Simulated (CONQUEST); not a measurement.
The system is MoP.

```
CELL_PARAMETERS angstrom
3.19100 0.00000 0.00000
0.00000 3.22300 0.00000
0.00000 0.00000 5.58240
ATOMIC_POSITIONS crystal
Mo 0.00000 0.00000 0.00000
Mo 0.00000 0.50000 0.50000
P 0.50000 0.00000 0.33333
P 0.50000 0.50000 0.83333
```

| Property | Result |
| --- | --- |
| Program | CONQUEST 1.3 |
| Task | single point |
| Functional | PBE |
| Potentials or basis | PseudoDojo NC PBE, DZP, grid cutoff 120 Ha |
| k mesh | 8 × 8 × 5 |
| Occupations | fermi-dirac, width 0.05 eV |
| Spin | no spin polarisation |

On this cell: pressure 6.0 GPa; largest force 0.019 eV/Å; band gap on the k mesh none (metal or under the smearing width).

The same run follows on a disturbed copy (atoms moved at random, drawn with an rms of 0.05 Å):

```
CELL_PARAMETERS angstrom
3.19100 0.00000 0.00000
0.00000 3.22300 0.00000
0.00000 0.00000 5.58240
ATOMIC_POSITIONS crystal
Mo 0.00142 0.00824 0.00214
Mo 0.00142 0.50824 0.50214
P 0.49012 0.01265 0.33871
P 0.49012 0.51265 0.83871
```

Q: What changes?

A: The energy (extrapolated to zero smearing) moves by +6.9 meV/atom; pressure 6.3 GPa; largest force 0.655 eV/Å; band gap on the k mesh none (metal or under the smearing width).

Forces on the atoms (eV/Å):
```
Mo  -0.543  0.239  0.278
Mo  -0.543  0.239  0.278
P    0.544 -0.221 -0.285
P    0.544 -0.221 -0.285
```

Stress tensor (GPa, compression positive):
```
 6.92 -0.17 -0.19
-0.17  7.01  0.67
-0.19  0.67  5.11
```

The forces don't sum to zero, so they hold noise of the program's grid.

Caveats: the basis of atomic orbitals isn't converged, which shifts pressures, moduli and gaps.

Of two timed runs behind this (PBE single point), the shorter took 95 s of wall time and the longer 1.7 min, on one thread of Intel Xeon Platinum 8488C (Sapphire Rapids). Launch command: `OMP_NUM_THREADS=1 Conquest`. The hosts were shared, so the times are rough.
